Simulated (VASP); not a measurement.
Something may be wrong with this VASP 6.6.1 calculation of NbRu.

Contents of run.py:

```python
from ase.calculators.vasp import Vasp
from ase.filters import FrechetCellFilter
from ase.io import read
from ase.optimize import FIRE

atoms = read('NbRu.cif')
calc = Vasp(
    directory='calc',
    xc='r2scan',
    pp='PBE',
    setups='recommended',
    prec='Accurate',
    encut=600,
    ediff=1e-07,
    ismear=0,
    sigma=0.1,
    lreal=False,
    lasph=True,
    nelm=96,
    algo='Normal',
    isif=2,
    lwave=False,
    lcharg=False,
    lmaxmix=4,
    ldautype=2,
    ldauprint=1,
    lmixtau=True,
    ivdw=13,
    vdw_s6=1.0,
    vdw_s8=0.6018749,
    vdw_a1=0.51559235,
    vdw_a2=5.77342911,
    ispin=2,
    magmom=[1.0],
    ldau_luj={'Nb': {'L': 2, 'U': 6.2, 'J': 0}, 'Ru': {'L': 2, 'U': 1, 'J': 0}},
    kpts=[8, 8, 8],
    gamma=True,
)
atoms.calc = calc
opt = FIRE(FrechetCellFilter(atoms), trajectory='relax.traj')
converged = opt.run(fmax=0.01, steps=30)
print('converged:', converged)

print('energy (eV):', atoms.get_potential_energy())
print('free energy (eV):', atoms.get_potential_energy(force_consistent=True))
print('forces (eV/A):')
print(atoms.get_forces())
print('stress (eV/A^3, Voigt):', atoms.get_stress())
print('Fermi level (eV):', calc.get_fermi_level())
print('moment (muB):', atoms.get_magnetic_moment())
print('cell (A, degrees):', atoms.cell.cellpar())
print('volume (A^3):', atoms.get_volume())
print('scaled positions:')
print(atoms.get_scaled_positions())
```

NbRu.cif

```cif
data_NbRu
_cell_length_a 3.18400000
_cell_length_b 3.18400000
_cell_length_c 3.18400000
_cell_angle_alpha 90.00000000
_cell_angle_beta 90.00000000
_cell_angle_gamma 90.00000000
_space_group_name_H-M_alt 'P1'
_space_group_name_Hall 'P 1'
_space_group_IT_number 1
loop_
_space_group_symop_operation_xyz
'x,y,z'
loop_
_atom_site_label
_atom_site_type_symbol
_atom_site_symmetry_multiplicity
_atom_site_Wyckoff_symbol
_atom_site_fract_x
_atom_site_fract_y
_atom_site_fract_z
_atom_site_occupancy
Ru1 Ru 1 a 0.5000000000 0.5000000000 0.5000000000 1
Nb1 Nb 1 a 0.0000000000 0.0000000000 0.0000000000 1
```

Potentials or basis: VASP PAW PBE potentials, release 64 (Ru_pv, Nb_sv).

Launch:

```sh
$ python run.py
```

Output:

```text
Traceback (most recent call last):
  ...
ValueError: Expected length of magmom tag to be 2, i.e. 1 value per atom, but got 1
```

Task: What happened, and what is wrong with the input?

Result: The program refused the input. The input holds a flaw that was put in on purpose: wrong count of starting moments (ISPIN = 2; MAGMOM = 1.0).

Cost: the r2SCAN+D4+U cell relaxation behind this (2 atoms in its input) lasted 4.6 s of wall time on one MPI rank of Intel Xeon Platinum 8488C (Sapphire Rapids). The host was shared with other jobs, which can slow a run.
